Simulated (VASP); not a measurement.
# SnTe: how does this run end? (relaxation of the atoms)

SnTe, P1 (no. 1), 8 atoms in the cell. PBE, relaxation of the atoms; PAW potentials Te, Sn_d (PBE set).

INCAR:
```
ALGO     = Normal         # electronic algorithm
EDIFF    = 1E-6           # SCF threshold, eV
EDIFFG   = -0.02          # ionic threshold
ENCUT    = 300            # plane-wave cutoff, eV
IBRION   = 3              # ionic algorithm
ISIF     = 2              # what is computed and relaxed
ISMEAR   = 0              # smearing method
KPAR     = 8            
LASPH    = T              # aspherical terms in the spheres
LCHARG   = F              # write CHGCAR
LREAL    = F              # projectors in reciprocal space
LWAVE    = F              # write WAVECAR
NELM     = 60             # most SCF steps
NSW      = 30             # ionic steps
POTIM    = 5.0            # step
PREC     = Normal         # precision mode
SIGMA    = 0.05           # smearing width, eV
SMASS    = 0.4           
```

KPOINTS:
```
k-points
0
Gamma
  3 3 3
```

POSCAR:
```
SnTe
1.0
   -3.9047000000      3.9047000000      3.9047000000
    3.9047000000     -3.9047000000      3.9047000000
    3.9047000000      3.9047000000     -3.9047000000
Te Sn
4 4
Direct
    0.5044780000      0.5065150000      0.5094070000
    0.0062490000     -0.0070830000      0.4955230000
    0.0026470000      0.4989890000     -0.0005560000
    0.4993600000      0.0079780000      0.0019140000
   -0.0114650000     -0.0102930000     -0.0089270000
    0.4920150000      0.5032360000      0.0047170000
    0.4920480000     -0.0063470000      0.4898340000
    0.0146690000      0.5070040000      0.5080880000
```

Commands:
```
cat potpaw_PBE.64/Te/POTCAR potpaw_PBE.64/Sn_d/POTCAR > POTCAR
mpirun -np 8 vasp_std > vasp.out
```

## Answer

VASP stops with «internal error in: us.F at line: 1398 internal ERROR SETYLM_AUG: 4 -58 10 10 3 1 -59».

Cause: ionic step far too long.

Changes that mend it:
```
- IBRION = 3
- POTIM = 5.0
- SMASS = 0.4
+ IBRION = 2
+ POTIM = 0.5
```

The faulty run was also given a lower NELM and NSW, to keep it short.

Run times: 3 timed runs behind this (inputs of 8 atoms; 1 unconverged or failed) lasted 36 s to 43 min of wall time each, on 8 MPI ranks of AMD EPYC 9R45 (Zen 5). Of these: PBE relaxation, 43 min. The hosts were shared, so the times are rough.
